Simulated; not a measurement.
**Gradients around a point defect in KCl with sulfur replacing Cl**

Defect: sulfur replacing Cl, cell charge -1, 54 atoms; a supercell of KCl (rock salt type, Fm-3m) built from an entry of the Crystallography Open Database (COD), with all atoms left at the host's positions.

Space group Fm-3m (No. 225); a = 18.8788 Å.

| site | Wyckoff | site symmetry | x | y | z |
| --- | --- | --- | --- | --- | --- |
| K1 | 32f | .3m | 0.3333 | 0.8333 | 0.8333 |
| K2 | 24e | 4m.m | 0.5000 | 0.0000 | 0.8333 |
| K6 | 48h | m.m2 | 0.8333 | 0.1667 | 0.0000 |
| K27 | 4a | m-3m | 0.0000 | 0.5000 | 0.5000 |
| S | 4b | m-3m | 0.5000 | 0.0000 | 0.0000 |
| Cl29 | 48i | m.m2 | 0.6667 | 0.1667 | 0.0000 |
| Cl32 | 32f | .3m | 0.8333 | 0.1667 | 0.1667 |
| Cl42 | 24e | 4m.m | 0.0000 | 0.5000 | 0.3333 |

One atom of each set is listed; the run and its k-mesh use a cell of 54 atoms with edges of 13.35, 13.35, 13.35 Å.

All values are calculated (DFT, PBE, plane waves and PAW, scalar-relativistic, 420 eV cutoff, Γ-centred 2×2×2 k-points, Fermi–Dirac smearing 0.01 eV, cell charge -1), not measured.

V_zz is the principal component of the electric field gradient with the largest magnitude, η = (V_xx − V_yy)/V_zz and C_Q = eQV_zz/h.

Moments used: Q(33S) = -69.40 mb; Q(39K) = 60.30 mb; Q(35Cl) = -81.12 mb.

Task: What gradients do the nuclei at and around the defect feel?

Result: The run is not spin-polarised.

```
site  atoms alike  distance (Å)  V_zz (10²¹ V/m²)     η  C_Q (MHz)
   S            1          0.00              0.00     –          0
  K2            6          3.15             -1.50  0.00      -2.19
Cl29           12          4.45             -0.91  0.17       1.79
  K1            8          5.45            -0.069  0.00     -0.101
Cl42            6          6.29             -0.37  0.00      0.730
  K6           12          7.04              0.16  0.00      0.236
Cl32            8          7.71              0.19  0.00     -0.374
 K27            1          9.44              0.00     –          0
```

In the pure host every site is cubic and has no gradient, so all of these come from the defect and its images.

The impurity has 6 K at 3.15 Å.

The defect repeats with the cell of 54 atoms, so it feels its images. K6, Cl32 and K27 lie about as near to a second image as to the first, so V_zz and η there (zeros too) aren't those beside a lone defect. A uniform background compensates the cell's charge. The neighbours have not yet relaxed around the defect (largest force 0.46 eV/Å), and relaxing can change the values around it severalfold.

A run of the calculation behind this (54 atoms in its input) took 48 s of wall time on 4 threads of Arm Neoverse V2, with a peak memory of 5.9 GiB. Command: `dft run input.yaml --threads 4 --pin off --max-ram 8192MiB --backend cpu --events-out ev --progress --plain --runs-dir out`. The machine was shared, and the program was a development build.
